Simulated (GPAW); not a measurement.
Runs of GPAW 26.7.0 on Te2Pd (Merenskyite). Symmetry: P-3m1, No. 164, trigonal system. The conventional cell has a = 4.037 Å, b = 4.037 Å, c = 5.126 Å, α = 90.00°, β = 90.00°, γ = 120.00°. Te (site symmetry 3m) is surrounded by 3 Pd at 2.66 Å. Pd (site symmetry -3m) has 6 Te at 2.66 Å as nearest neighbours. 

| task | level | potentials or basis | spin | U | cell | k mesh | cutoff (eV) | hybrids on these orbitals | optimizer | fmax | max steps | band path | mesh quality | gap on the mesh (eV) | pressure (GPa) | relaxed volume (Å³/atom) | largest force (eV/Å) |
| --- | --- | --- | --- | --- | --- | --- | --- | --- | --- | --- | --- | --- | --- | --- | --- | --- | --- |
| one-shot levels on a semilocal density | LDA | the program's PAW data sets (release 1.2.1) made for this functional, pw | off | - | as given | 5 × 5 × 3 | 500 | ["HSE06", "EXX", "HSE03"] | - | - | - | - | coarse | none | -0.6 | - | (a) |
| relaxation of cell and atoms | PBEsol+D3(BJ) | PAW data sets generated in the run's folder for this functional, pw | off | - | relaxed | 6 × 6 × 4 | 600 | - | BFGS | 0.02 eV/Å | 100 | - | not flagged | none | 0.0 | 22.66 | 0.01 |
| relaxation of cell and atoms | PBE | GPAW PAW data sets (gpaw-data 1.2.1), pw | off | - | relaxed | 6 × 6 × 4 | 600 | - | LBFGS | 0.02 eV/Å | 60 | - | not flagged | none | 0.0 | (b) | 0.01 |
| band structure | optPBE-vdW | GPAW PAW data sets (gpaw-data 1.2.1), pw | SOC, no magnetisation | - | as given | 6 × 6 × 4 | 600 | - | - | - | - | GMKGALHA,LM,KH | not flagged | - | - | - | 1.26 |

Alike in all rows: smearing fermi-dirac 0.05 eV.

Q: Estimate the missing entries.

A: (a) 0.38; (b) 25.23.

Caveats: some runs use coarse meshes; the cell's inner coordinates are idealised or old, which leaves forces on the atoms (some runs); the real-space grid changes only in steps as the cell moves (some runs); the cutoff is short for stress and forces, so pressures can be off by a GPa or more (some runs); one-shot exact exchange on a metal's smeared states is rough (some runs); pairwise dispersion overbinds metals, which lowers pressure and volume (some runs); spin-orbit coupling was added after a scalar SCF, so levels and gaps hold it while energy, forces, pressure and moments don't (some runs); this program's spin-orbit splittings come out too wide for heavy elements (some runs).

A k mesh can miss the band edges, and rows without SOC leave out spin-orbit coupling on Pd, Te.

A gap of «none» marks a metal or a gap under the smearing width.

Timing: 4 timed runs behind this (inputs of 3 atoms) took 1.8 to 14 min of wall time each, on one thread of Arm Neoverse V2. Of these: optPBE-vdW band structure, 1.8 min; PBE cell relaxation, 3.5 min; PBEsol+D3(BJ) cell relaxation, 3.7 min. This isn't a like-for-like benchmark. The hosts were shared with other jobs, which can slow a run.
